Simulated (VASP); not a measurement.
Input of a VASP 6.6.1 run:

File INCAR:

```
SYSTEM = CaF2
PREC = Accurate
ENCUT = 520
EDIFF = 1E-6
ISMEAR = 0
SIGMA = 0.02
LREAL = .FALSE.
LASPH = .TRUE.
NELM = 60
ALGO = Normal
ISIF = 2
LWAVE = .FALSE.
LCHARG = .FALSE.
LOPTICS = .TRUE.
NBANDS = 60
NEDOS = 2000
CSHIFT = 0.1
```

KPOINTS

```
regular mesh
0
G
  7 7 9
  0 0 0
```

Contents of POSCAR:

```
CaF2
1.0
    3.7495730000      0.0000000000      0.0000000000
    0.0000000000      3.7495730000      0.0000000000
    0.0000000000      0.0000000000      3.0228940000
Ca F
1 2
Direct
    0.0000000000      0.0000000000      0.5000000000
    0.5000000000      0.0000000000      0.0000000000
    0.0000000000      0.5000000000      0.0000000000
```

Potentials or basis: VASP PAW LDA potentials, release 64 (Ca_sv, F).

Launch:

```sh
$ cat potpaw_LDA.64/Ca_sv/POTCAR potpaw_LDA.64/F/POTCAR > POTCAR
$ mpirun -np 1 vasp_std > vasp.out
```

(1) Predict the band gap on the k mesh.

(2) Estimate the pressure.

Answers

(1) 4.94 eV, indirect (least direct gap 5.49 eV).

(2) -7.8 GPa.

Caveat: an odd mesh through Γ misses points on the zone boundary, where band edges often lie.

Time and hardware: the VASP run behind this (3 atoms in its input) needed 45 s (wall time) on one MPI rank of Intel Xeon 6975P-C (Granite Rapids). The host was shared with other jobs.
